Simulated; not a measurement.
Crystal: Co3W.

```
CELL_PARAMETERS angstrom
3.56687 0.00000 0.00000
0.00000 3.56687 0.00000
0.00000 0.00000 3.56687
ATOMIC_POSITIONS crystal
W 0.00000 0.00000 0.00000
Co 0.00000 0.50000 0.50000
Co 0.50000 0.00000 0.50000
Co 0.50000 0.50000 0.00000
```

The cell comes from a database or a generator and needn't be the stable form of this composition.

Base run:

- Program: an electronic-structure code
- Functional: r2SCAN
- Potentials or basis: all-electron LAPW, scalar-relativistic
- Cutoff: 301 eV (chosen from the basis error)
- Basis error allowed: 0.002 eV/atom
- k mesh: 8 × 8 × 8
- Occupations: fermi-dirac, width 0.05 eV
- Spin: collinear spin, ferromagnetic start
- Starting moments: [0.0, 2.0, 2.0, 2.0] μB

Its results: pressure -0.5 GPa; net moment 1.04 μB per cell; site moments W -0.23; Co +0.48 μB.

Question: The run is repeated on the same cell with these changes: functional from r2SCAN to PBEsol. What comes out?

Answer: Pressure -4.1 GPa; net moment 0.59 μB per cell; site moments W -0.09; Co +0.24 μB.

Caveats: the starting moments weren't kept (some runs).

Wall times with 4 atoms in the input: PBEsol band structure, 28 s; r2SCAN band structure, 47 s. They ran on 4 threads of Arm Neoverse V2. The times give a sense of scale, and aren't a controlled comparison. The hosts were shared, and the program was a development build.
